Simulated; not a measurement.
**SiS2: the effect of functional**

The system is SiS2.

```
S Si
1.0
    -2.78200    4.77250    2.77600
     2.78200   -4.77250    2.77600
     2.78200    4.77250   -2.77600
S Si
4 2
Direct
  0.38180 0.70880 0.09060
  0.61820 0.29120 0.90940
  0.88180 0.79120 0.67300
  0.11820 0.20880 0.32700
  0.25000 0.25000 0.00000
  0.75000 0.75000 0.00000
```

Alike in all runs:

```yaml
Program: an electronic-structure code
Task: band structure
Potentials_or_basis: all-electron LAPW, scalar-relativistic
Basis_error_allowed: 0.002 eV/atom
k_mesh: 7 × 7 × 7
Occupations: fermi-dirac, width 0.05 eV
Spin: no spin polarisation
```

```tsv
functional	cutoff	gap on the mesh (eV)	pressure (GPa)	largest force (eV/Å)
PBEsol	251 eV (chosen from the basis error)	?	?	?
LDA	252 eV (chosen from the basis error)	2.58	-0.9	0.02
r2SCAN	250 eV (chosen from the basis error)	3.17	0.6	0.02
```

What does the run with functional PBEsol give?

gap on the mesh 2.69 eV; pressure 0.8 GPa; largest force 0.18 eV/Å.

A k mesh can miss the band edges.

Runs at the PBE level aren't shown here.

Wall times with 6 atoms in the input: r2SCAN band structure, 86 s; LDA band structure, 91 s; PBEsol band structure, 96 s. They ran on 4 threads of Intel Xeon at 2.5 GHz (Skylake/Cascade Lake). This isn't a like-for-like benchmark. The hosts were shared with other jobs. The program was a development build.
